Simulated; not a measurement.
Strain and the gap of CuCl (F-43m)

A 2-atom cell of CuCl (F-43m) from a materials database, relaxed with r2SCAN. The symmetry is F-43m (No. 216, cubic); a = 5.357 Å in the conventional setting, 19.22 Å³ an atom. Cu has 4 Cl at 2.32 Å; Cl has 4 Cu at 2.32 Å.

The axes x, y and z are those of this cell:
```yaml
crystal:
  lattice:
    - [1.89422, 1.09363, 3.09296]
    - [-1.89422, 1.09363, 3.09296]
    - [0.00000, -2.18726, 3.09296]
  atoms:
    - { symbol: Cu, position: [0.99149, 0.99149, 0.99149] }
    - { symbol: Cl, position: [0.24151, 0.24151, 0.24151] }
```

Unstrained: PBE gives a direct gap of 0.596 eV at Γ. The r2SCAN gap is direct at Γ: 0.970 eV. The HSE06 gap is direct at Γ: 2.409 eV. Meshes: PBE 8×8×8, r2SCAN 8×8×8, HSE06 6×6×6. Strains are changes of length per length. After each strain the atoms were relaxed again with r2SCAN within the symmetry that the strain leaves, so tilts or polar shifts that break it weren't tested; points keep the names that they have in the unstrained zone. (Simulation; spin polarisation is off.)

Changes of the least gap in eV (an overlap counts as a negative gap):

| strain | volume change (%) | space group | PBE | r2SCAN | HSE06 | energy rise, r2SCAN (meV/atom) |
| --- | --- | --- | --- | --- | --- | --- |
| epitaxial -2.16 % in the xy plane, free normal strain +2.87 % | -1.5 | R3m | +0.032 | +0.022 | -0.007 | 3.1 |
| uniaxial +4.86 % along z | +4.9 | R3m | -0.093 | -0.114 | -0.090 | 10.3 |
| isotropic +2.22 % on every length | +6.8 | F-43m | -0.119 | -0.131 | -0.077 | 13.9 |
| isotropic +1.53 % on every length | +4.7 | F-43m | -0.085 | -0.093 | -0.055 | 6.8 |

Epitaxial -2.16 % in the xy plane, free normal strain +2.87 %. HSE06: the gap goes from 2.409 to 2.402 eV (-0.007 eV); with r2SCAN the top three valence levels at Γ, degenerate before, become 1+2 from the top over 59 meV. Stress change with r2SCAN, compression positive: xx +1.14, yy +1.14, zz +0.01 GPa.

Uniaxial +4.86 % along z, other directions held. HSE06: the gap goes from 2.409 to 2.319 eV (-0.090 eV); with r2SCAN the top three valence levels at Γ, degenerate before, become 1+2 from the top over 56 meV. Stress change with r2SCAN, compression positive: xx -2.02, yy -2.02, zz -3.46 GPa.

Isotropic +2.22 % on every length. HSE06: the gap goes from 2.409 to 2.332 eV (-0.077 eV). Stress change with r2SCAN, compression positive: xx -3.17, yy -3.17, zz -3.17 GPa. For HSE06, dE_g/d ln V = -1.2 eV over this step.

Isotropic +1.53 % on every length. HSE06: the gap goes from 2.409 to 2.354 eV (-0.055 eV). Stress change with r2SCAN, compression positive: xx -2.31, yy -2.31, zz -2.31 GPa. For HSE06, dE_g/d ln V = -1.2 eV over this step.

The meshes of the hybrids are coarse, so their gaps aren't converged to the digits shown.

The splittings at Γ are without spin-orbit coupling, which regroups them where it is of like size.

Wall-clock times with 2 atoms in the input: PBE single point (5 runs), 1.6 to 2.5 s each; r2SCAN single point (5 runs), 3.2 to 4.8 s each; HSE06 single point (5 runs), 41 to 59 s each. They ran on 4 threads of Intel Xeon Platinum 8259CL (Skylake/Cascade Lake). Launch command: `dft run input.yaml --threads 4 --pin off --max-ram 4608MiB --backend cpu --events-out ev --progress --plain --runs-dir out`. Each time covers all that its run computed. The hosts were shared, so the times are rough. The program was a development build.
